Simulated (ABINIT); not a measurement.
# TiRu (P1) in ABINIT: convergence with cutoff

Aim: find how far cutoff must go before the results for TiRu settle, at LDA. This setting moves, with any that are tied to it; all else stays.

All numbers are computed with ABINIT 10.8.3 (patched build); they aren't measurements. Logs are shortened: lines on timing, memory, paths and dates and some standing lists are left out, and cuts for length are marked. The log counts tension as positive stress, the text compression.

## (1) The cell of the first run

The typed cell holds 2 atoms: a = 3.067 Å, b = 3.067 Å, c = 3.067 Å, α = 90.00°, β = 90.00°, γ = 90.00°.

The cell isn't the ideal one: atoms moved at random, drawn with an rms of 0.05 Å.

## (2) With cutoff 15 Ha

Contents of run.abi:

```
pp_dirpath "./"
pseudos "Ru.hgh, Ti.hgh"

acell 5.7957900242 5.7957900242 5.7957900242
rprim
     1.0000000000     0.0000000000     0.0000000000
     0.0000000000     1.0000000000     0.0000000000
     0.0000000000     0.0000000000     1.0000000000
ntypat 2
znucl 44 22
natom 2
typat 1 2
xred
    -0.0111970000     0.0172020000    -0.0018360000
     0.4866120000     0.4864840000     0.5010470000
chkprim 0
chksymtnons 0
tolsym 1.0e-6

ecut 15.0

kptopt 1
ngkpt 9 9 9
nshiftk 1
shiftk 0.0 0.0 0.0

ixc 7

nband 10
occopt 3
tsmear 0.00183747

nstep 100
tolvrs 1.0e-10

iomode 3
prtwf 0
prtden 0
prteig 0
prtebands 0
enunit 2
```

Potentials or basis: HGH LDA.

Launch:

```bash
abinit run.abi > log 2>&1
```

It took 71 s on 1 thread of Arm Neoverse V2, shared host; peak memory 0.08 GiB.

Results (log left out):

```yaml
Free_energy: -539.0093 eV
Largest_force: 1.269 eV/Å
Band_gap_on_the_k_mesh: none (metal or under the smearing width)
Valence_electrons_inside_the_program's_atomic_spheres: Ru 5.13; Ti 1.52
```

## (3) With cutoff 19 Ha

Changes to run.abi since step 2:

```diff
@@ -19,3 +19,3 @@
 
-ecut 15.0
+ecut 19.0
```

Potentials or basis: HGH LDA.

Launch:

```bash
abinit run.abi > log 2>&1
```

Wall time 100 s (1 thread of Arm Neoverse V2, shared host); peak memory 0.09 GiB.

It converged, with:

- Free energy: -542.6906 eV
- Largest force: 0.287 eV/Å
- Band gap on the k mesh: none (metal or under the smearing width)
- Valence electrons inside the program's atomic spheres: Ru 5.14; Ti 1.69

## (4) With cutoff 23 Ha

Changes to run.abi since step 3:

```diff
@@ -19,3 +19,3 @@
 
-ecut 19.0
+ecut 23.0
```

Launch:

```bash
abinit run.abi > log 2>&1
```

Run time: 2.3 min. Hardware: 1 thread of Arm Neoverse V2, shared host; peak memory 0.11 GiB.

It converged, with:

```
Free energy                                           : -543.9233 eV
Largest force                                         : 0.433 eV/Å
Band gap on the k mesh                                : none (metal or under the smearing width)
Valence electrons inside the program's atomic spheres : Ru 5.14; Ti 1.76
```

## (5) With cutoff 26.5 Ha

Changes to run.abi since step 4:

```diff
@@ -19,3 +19,3 @@
 
-ecut 23.0
+ecut 26.5
```

Launch:

```bash
abinit run.abi > log 2>&1
```

It took 3.2 min on 1 thread of Arm Neoverse V2, shared host; peak memory 0.13 GiB.

The run converged. Its results:

```
Free energy                                           : -544.2992 eV
Largest force                                         : 0.428 eV/Å
Band gap on the k mesh                                : none (metal or under the smearing width)
Valence electrons inside the program's atomic spheres : Ru 5.14; Ti 1.78
```

## (6) With cutoff 32.5 Ha

Changes to run.abi since step 5:

```diff
@@ -19,3 +19,3 @@
 
-ecut 26.5
+ecut 32.5
```

Potentials or basis: HGH LDA.

Launch:

```bash
abinit run.abi > log 2>&1
```

Wall time 5.3 min (1 thread of Arm Neoverse V2, shared host); peak memory 0.15 GiB.

It converged, with:

| Property | Result |
| --- | --- |
| Free energy | -544.4896 eV |
| Largest force | 0.399 eV/Å |
| Band gap on the k mesh | none (metal or under the smearing width) |
| Valence electrons inside the program's atomic spheres | Ru 5.14; Ti 1.79 |

## (7) With cutoff 38 Ha

Changes to run.abi since step 6:

```diff
@@ -19,3 +19,3 @@
 
-ecut 32.5
+ecut 38.0
```

Launch:

```bash
abinit run.abi > log 2>&1
```

Run time: 6.6 min. Hardware: 1 thread of Arm Neoverse V2, shared host; peak memory 0.18 GiB.

The run converged. Its results:

| Item | Value |
| --- | --- |
| Free energy | -544.5276 eV |
| Pressure | -10.0 GPa |
| Largest force | 0.409 eV/Å |
| Band gap on the k mesh | none (metal or under the smearing width) |
| Valence electrons inside the program's atomic spheres | Ru 5.14; Ti 1.79 |

## (8) With cutoff 43.5 Ha

Changes to run.abi since step 7:

```diff
@@ -19,3 +19,3 @@
 
-ecut 38.0
+ecut 43.5
```

Launch:

```bash
abinit run.abi > log 2>&1
```

It took 7.9 min on 1 thread of Arm Neoverse V2, shared host; peak memory 0.21 GiB.

Results (log left out):

```yaml
Free_energy: -544.5355 eV
Pressure: -9.7 GPa
Largest_force: 0.405 eV/Å
Band_gap_on_the_k_mesh: none (metal or under the smearing width)
Valence_electrons_inside_the_program's_atomic_spheres: Ru 5.14; Ti 1.79
```

## (9) With cutoff 51.5 Ha

Changes to run.abi since step 8:

```diff
@@ -19,3 +19,3 @@
 
-ecut 43.5
+ecut 51.5
```

Potentials or basis: HGH LDA.

Launch:

```bash
abinit run.abi > log 2>&1
```

It took 10 min on 1 thread of Arm Neoverse V2, shared host; peak memory 0.26 GiB.

The run converged. Its results:

```
Free energy                                           : -544.5372 eV
Pressure                                              : -9.6 GPa
Largest force                                         : 0.406 eV/Å
Band gap on the k mesh                                : none (metal or under the smearing width)
Valence electrons inside the program's atomic spheres : Ru 5.14; Ti 1.79
```

## (10) With cutoff 61 Ha

Changes to run.abi since step 9:

```diff
@@ -19,3 +19,3 @@
 
-ecut 51.5
+ecut 61.0
```

Potentials or basis: HGH LDA.

Launch:

```bash
abinit run.abi > log 2>&1
```

run.abo:

```text
.Version 10.8.3 of ABINIT
 Symmetries : space group P1 (#  1); Bravais aP (primitive triclinic)
================================================================================
 Values of the parameters that define the memory need of the present run
     intxc =       0    ionmov =       0      iscf =       7    lmnmax =       6
     lnmax =       6     mgfft =      45  mpssoang =       3    mqgrid =    3001
     natom =       2  nloc_mem =       1    nspden =       1   nspinor =       1
    nsppol =       1      nsym =       1    n1xccc =       0    ntypat =       2
    occopt =       3   xclevel =       1
       mpw =        4456          nfft =       91125          nkpt =         365
================================================================================
================================================================================

--------------------------------------------------------------------------------
------------- Echo of variables that govern the present computation ------------
--------------------------------------------------------------------------------
 -outvars: echo values of preprocessed input variables --------
            acell      5.7957900242E+00  5.7957900242E+00  5.7957900242E+00 Bohr
              amu      1.01070000E+02  4.78800000E+01
          chkprim           0
      chksymtnons           0
             ecut      6.10000000E+01 Hartree
           enunit           2
                       outvar_i_n : Printing only first  50 k-points.
              ixc           7
                       outvar_i_n : Printing only first  50 k-points.
         kptrlatt        9    0    0      0    9    0      0    0    9
          kptrlen      5.21621102E+01
            natom           2
            nband          10
            ngfft          45      45      45
             nkpt         365
            nstep         100
             nsym           1
           ntypat           2
                       prtocc : prtvol=0, do not print more k-points.
           occopt           3
           prtden           0
        prtebands           0
           prteig           0
            prtwf           0
          spgroup           1
           tolsym      1.00000000E-06
           tolvrs      1.00000000E-10
           tsmear      1.83747000E-03 Hartree
            typat      1  2
                       outvars : Printing only first  50 k-points.
           xangst     -3.4341198977E-02  5.2758533964E-02 -5.6310119962E-03
                       1.4924390030E+00  1.4920464270E+00  1.5367111480E+00
            xcart     -6.4895460901E-02  9.9699179996E-02 -1.0641070484E-02
                       2.8203009753E+00  2.8195591141E+00  2.9039632043E+00
             xred     -1.1197000000E-02  1.7202000000E-02 -1.8360000000E-03
                       4.8661200000E-01  4.8648400000E-01  5.0104700000E-01
            znucl       44.00000   22.00000

================================================================================

 chkinp: Checking input parameters for consistency.

================================================================================
== DATASET  1 ==================================================================

--- !DatasetInfo
iteration_state: {dtset: 1, }
dimensions: {natom: 2, nkpt: 365, mband: 10, nsppol: 1, nspinor: 1, nspden: 1, mpw: 4456, }
cutoff_energies: {ecut:  61.0, pawecutdg:  -1.0, }
electrons: {nelect:   1.20000000E+01, charge:   0.00000000E+00, occopt:   3.00000000E+00, tsmear:   1.83747000E-03, }
meta: {optdriver: 0, ionmov: 0, optcell: 0, iscf: 7, paral_kgb: 0, }
...

 Exchange-correlation functional for the present dataset will be:
  LDA: Perdew-Wang 92 LSD fit to Ceperley-Alder data - ixc=7
  J.P.Perdew and Y.Wang, PRB 45, 13244 (1992)

 Real(R)+Recip(G) space primitive vectors, cartesian coordinates (Bohr,Bohr^-1):
[... 67 lines left out ...]

 Cartesian components of stress tensor (hartree/bohr^3)
  sigma(1 1)=  3.23789323E-04  sigma(3 2)=  6.38375188E-07
  sigma(2 2)=  3.27105098E-04  sigma(3 1)=  5.66483586E-08
  sigma(3 3)=  3.23798429E-04  sigma(2 1)= -4.85568090E-07

--- !ResultsGS
iteration_state: {dtset: 1, }
comment   : Summary of ground state results
lattice_vectors:
- [  5.7957900,   0.0000000,   0.0000000, ]
- [  0.0000000,   5.7957900,   0.0000000, ]
- [  0.0000000,   0.0000000,   5.7957900, ]
lattice_lengths: [   5.79579,    5.79579,    5.79579, ]
lattice_angles: [ 90.000,  90.000,  90.000, ] # degrees, (23, 13, 12)
lattice_volume:   1.9468744E+02
convergence: {deltae: -6.334E-12, res2:  3.966E-12, residm:  3.161E-04, diffor: null, }
etotal    :  -2.00113797E+01
entropy   :   0.00000000E+00
fermie    :   1.08547028E-01
cartesian_stress_tensor: # hartree/bohr^3
- [  3.23789323E-04,  -4.85568090E-07,   5.66483586E-08, ]
- [ -4.85568090E-07,   3.27105098E-04,   6.38375188E-07, ]
- [  5.66483586E-08,   6.38375188E-07,   3.23798429E-04, ]
pressure_GPa:  -9.5588E+00
xred      :
- [ -1.1197E-02,   1.7202E-02,  -1.8360E-03, Ru]
- [  4.8661E-01,   4.8648E-01,   5.0105E-01, Ti]
cartesian_forces: # hartree/bohr
- [ -5.54318087E-04,  -7.84036694E-03,   7.29061493E-04, ]
- [  5.54318087E-04,   7.84036694E-03,  -7.29061493E-04, ]
force_length_stats: {min:   7.89367804E-03, max:   7.89367804E-03, mean:   7.89367804E-03, }
...

 Integrated electronic density in atomic spheres:
 ------------------------------------------------
 Atom  Sphere_radius  Integrated_density
    1        2.00000          5.14295810
    2        2.00000          1.79403453
================================================================================

 ----iterations are completed or convergence reached----

 Mean square residual over all n,k,spin=   11.939E-07; max=  31.607E-05
 reduced coordinates (array xred) for    2 atoms
      -0.011197000000      0.017202000000     -0.001836000000
       0.486612000000      0.486484000000      0.501047000000
 rms dE/dt=  2.6414E-02; max dE/dt=  4.5440E-02; dE/dt below (all hartree)
    1       0.003211787709      0.045439514879     -0.004226158406
    2      -0.003213634766     -0.045442726166      0.004224816250

 cartesian coordinates (angstrom) at end:
    1     -0.03434119897654     0.05275853396396    -0.00563101199615
    2      1.49243900298050     1.49204642698077     1.53671114795026

 cartesian forces (hartree/bohr) at end:
    1     -0.00055431808676    -0.00784036694444     0.00072906149304
    2      0.00055431808676     0.00784036694444    -0.00072906149304
 frms,max,avg= 4.5574171E-03 7.8403669E-03   1.593E-07  2.770E-07  1.158E-07 h/b

 cartesian forces (eV/Angstrom) at end:
    1     -0.02850418208013    -0.40316787832976     0.03748984931476
    2      0.02850418208013     0.40316787832976    -0.03748984931476
 frms,max,avg= 2.3435181E-01 4.0316788E-01   8.194E-06  1.425E-05  5.954E-06 e/A
 length scales=  5.795790024200  5.795790024200  5.795790024200 bohr
              =  3.066999997905  3.066999997905  3.066999997905 angstroms
 Fermi (or HOMO) energy (hartree) =   0.10855   Average Vxc (hartree)=  -0.42476
 Eigenvalues (hartree) for nkpt= 365  k points:
 kpt#   1, nband= 10, wtk=  0.00137, kpt=  0.0000  0.0000  0.0000 (reduced coord)
  -0.16394   -0.07184   -0.07044    0.04590    0.04784    0.04784    0.16446    0.16822
   0.22256    0.22264
      occupation numbers for kpt#   1
   2.00000    2.00000    2.00000    2.00000    2.00000    2.00000    0.00000    0.00000
   0.00000    0.00000
 prteigrs : prtvol=0 or 1, do not print more k-points.

 Fermi (or HOMO) energy (eV) =   2.95372   Average Vxc (eV)= -11.55842
 Eigenvalues (   eV  ) for nkpt= 365  k points:
 kpt#   1, nband= 10, wtk=  0.00137, kpt=  0.0000  0.0000  0.0000 (reduced coord)
  -4.46103   -1.95500   -1.91675    1.24889    1.30175    1.30181    4.47525    4.57750
   6.05623    6.05824
 prteigrs : prtvol=0 or 1, do not print more k-points.

--- !EnergyTerms
iteration_state     : {dtset: 1, }
comment             : Components of total free energy in Hartree
kinetic             :  2.06559528925968E+01
hartree             :  1.79231293121940E+00
xc                  : -4.58154568113592E+00
Ewald energy        : -2.39984368028659E+01
psp_core            :  4.38731964871896E+00
local_psp           : -2.69126538475370E+00
non_local_psp       : -1.55755814136173E+01
internal            : -2.00112438098377E+01
'-kT*entropy'       : -1.35857632463508E-04
total_energy        : -2.00113796674701E+01
total_energy_eV     : -5.44537381446500E+02
band_energy         : -1.41187658004897E-02
...

 Cartesian components of stress tensor (hartree/bohr^3)
  sigma(1 1)=  3.23789323E-04  sigma(3 2)=  6.38375188E-07
  sigma(2 2)=  3.27105098E-04  sigma(3 1)=  5.66483586E-08
  sigma(3 3)=  3.23798429E-04  sigma(2 1)= -4.85568090E-07

-Cartesian components of stress tensor (GPa)         [Pressure= -9.5588E+00 GPa]
- sigma(1 1)=  9.52621078E+00  sigma(3 2)=  1.87816465E-02
- sigma(2 2)=  9.62376424E+00  sigma(3 1)=  1.66665225E-03
- sigma(3 3)=  9.52647867E+00  sigma(2 1)= -1.42859064E-02

== END DATASET(S) ==============================================================
================================================================================

 -outvars: echo values of variables after computation  --------
            acell      5.7957900242E+00  5.7957900242E+00  5.7957900242E+00 Bohr
           etotal     -2.0011379667E+01
            fcart     -5.5431808676E-04 -7.8403669444E-03  7.2906149304E-04
                       5.5431808676E-04  7.8403669444E-03 -7.2906149304E-04
           strten      3.2378932324E-04  3.2710509800E-04  3.2379842871E-04
                       6.3837518820E-07  5.6648358595E-08 -4.8556808990E-07
           xangst     -3.4341198977E-02  5.2758533964E-02 -5.6310119962E-03
                       1.4924390030E+00  1.4920464270E+00  1.5367111480E+00
             xred     -1.1197000000E-02  1.7202000000E-02 -1.8360000000E-03
                       4.8661200000E-01  4.8648400000E-01  5.0104700000E-01
 Calculation completed.
```

Run time: 15 min. Hardware: 1 thread of Arm Neoverse V2, shared host; peak memory 0.32 GiB.

What came out:

```
Free energy                                           : -544.5374 eV
Pressure                                              : -9.6 GPa
Largest force                                         : 0.406 eV/Å
Band gap on the k mesh                                : none (metal or under the smearing width)
Valence electrons inside the program's atomic spheres : Ru 5.14; Ti 1.79
```

## (11) Result

```
 cutoff  energy less the tightest run, at zero smearing (meV/atom)  largest force (eV/Å)  SCF cycles  CPU time (s)  peak memory (GiB)
  15 Ha                                                    2763.49                 1.269          16            71               0.08
  19 Ha                                                     923.62                 0.287          19           100               0.09
  23 Ha                                                     307.16                 0.433          19           140               0.11
26.5 Ha                                                     119.13                 0.428          20           190               0.13
32.5 Ha                                                      23.90                 0.399          28           320               0.15
  38 Ha                                                       4.91                 0.409          23           400               0.18
43.5 Ha                                                       0.96                 0.405          25           480               0.21
51.5 Ha                                                       0.07                 0.406          24           620               0.26
  61 Ha                                                       0.00                 0.406          25           920               0.32
```

Against the tightest run, the energy stays within 1 meV/atom from 43.5 Ha on; the largest force stays within 0.005 eV/Å from 38 Ha on. The tightest run that finished is the yardstick and may itself not be fully converged.

Caveats: HGH potentials are hard and often keep d shells in the core, so these values are rough.
